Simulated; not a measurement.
## Electric field gradients in CdS under strain

The cell is an entry of the Crystallography Open Database (COD), relaxed with PBE at fixed cell and then changed (z compressed by 2 %, ions relaxed).

```cif
data_structure
_symmetry_space_group_name_H-M 'P 1'
_symmetry_Int_Tables_number 1
_cell_length_a 4.1500
_cell_length_b 4.1500
_cell_length_c 6.6023
_cell_angle_alpha 90.000
_cell_angle_beta 90.000
_cell_angle_gamma 120.000
_cell_volume 98.47
loop_
_atom_site_label
_atom_site_type_symbol
_atom_site_fract_x
_atom_site_fract_y
_atom_site_fract_z
_atom_site_occupancy
Cd1 Cd 0.33333 0.66667 0.99645 1
Cd2 Cd 0.66667 0.33333 0.49645 1
S3 S 0.33333 0.66667 0.37855 1
S4 S 0.66667 0.33333 0.87855 1
```

Sites (sets of like atoms) are named by element and the number of their first atom in this list.

Method: Kohn–Sham DFT, PBE, plane waves and PAW, scalar-relativistic, 420 eV cutoff, Γ-centred 12×12×7 k-points, Fermi–Dirac smearing 0.02 eV.

Conventions: |V_zz| ≥ |V_yy| ≥ |V_xx|, η = (V_xx − V_yy)/V_zz, C_Q = eQV_zz/h.

³³S: I = 3/2, Q = -69.40 mb. Q values from Pyykkö, Mol. Phys. 116, 1328 (2018).

```tsv
site	atoms (order as listed)	first shell	V_xx, V_yy, V_zz (10²¹ V/m²)	η	C_Q (MHz)
Cd	1, 2	4 S at 2.52 Å	-0.25, -0.25, 0.50	0.00	–
S	3, 4	4 Cd at 2.52 Å	0.36, 0.36, -0.73	0.00	1.22
```

An axis of threefold or higher order runs through Cd and S, so V_zz lies along it and η is zero.

Cd has no stable isotope with a ground-state quadrupole moment in the table, so no C_Q is given.

Without spin–orbit coupling (the program notes it for Cd) the gradients can shift by some per cent, and by up to a factor of two, as the program warns.

The relaxation (3 steps) took 23 s of wall time (23 s of CPU time) and 0.58 GiB at its peak, on 1 thread of AMD EPYC 9R14 (Zen 4) (x86_64; 16 cores open to the job, memory cap 3.0 GiB, no GPU), a shared host with a load of 0.2 a core.
